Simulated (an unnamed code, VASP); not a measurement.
# Two plane-wave programs on AlHO2

```xyz
16
Lattice="9.3900 0.0000 0.0000 0.0000 2.8400 0.0000 0.0000 0.0000 4.4000" Properties=species:S:1:pos:R:3 pbc="T T T"
Al    1.3709    2.1300    4.2416
Al    8.0191    0.7100    0.1584
Al    3.3241    0.7100    2.0416
Al    6.0659    2.1300    2.3584
H     0.0000    0.0000    0.0000
H     0.0000    1.4200    0.0000
H     4.6950    0.0000    2.2000
H     4.6950    1.4200    2.2000
O     7.5120    2.1300    1.1880
O     1.8780    0.7100    3.2120
O     6.5730    0.7100    3.3880
O     2.8170    2.1300    1.0120
O     8.9017    2.1300    3.4760
O     0.4883    0.7100    0.9240
O     5.1833    0.7100    1.2760
O     4.2067    2.1300    3.1240
```

Alike in both runs: task electric field gradients; functional PBE; k mesh 3 × 8 × 5; occupations fermi-dirac, width 0.02 eV; no spin polarisation.

|  | VASP | unnamed code |
| --- | --- | --- |
| version | VASP 6.6.1 | unnamed code |
| potentials or method | VASP PAW PBE potentials, release 64 (Al, H, O) | plane-wave PAW, scalar-relativistic |
| plane-wave cutoff (eV) | 520 | 420 |
| valence electrons in the cell | 64 | 64 |

|  | VASP | unnamed code | unnamed code less VASP |
| --- | --- | --- | --- |
| gap on the k mesh at the Fermi level (eV) | 3.85 | 3.89 | +0.044 |
| pressure (GPa) | 24.4 | 24.2 | -0.15 |
| largest component of the traceless stress (GPa) | 30.23 | 30.52 | +0.288 |
| rms of the force components (eV/Å) | 2.758 | 2.765 | +0.0078 |
| Vzz of the field gradient on the site that differs most (V/Å²) | -13.7 | 13.8 | +27.55 |

Atom by atom the forces differ by 0.024 eV/Å (rms over components). With one functional, cell and mesh, what is left measures potentials, basis and numerics.

Caveats: so large a pressure means that the cell lies far from this level's equilibrium, or that cutoff or potentials fall short (VASP); an odd mesh through Γ misses points on the zone boundary, where band edges often lie; forces of over 1 eV/Å show positions far from the minimum, so gaps and moduli don't describe the material at rest. Expect the measured gap to be larger: semilocal functionals such as PBE lack the derivative discontinuity.

How long it took:

- unnamed code: 14 s of wall time on 1 thread of an Arm Neoverse V2, started by `dft run input.yaml --threads 1 --pin off --max-ram 2560MiB --backend cpu --events-out ev --progress --plain --runs-dir out`.

Each run was timed once on a shared host, so it is rough. A time includes anything else that the run computed. The unnamed code was a development build. These times show the scale of the cost.
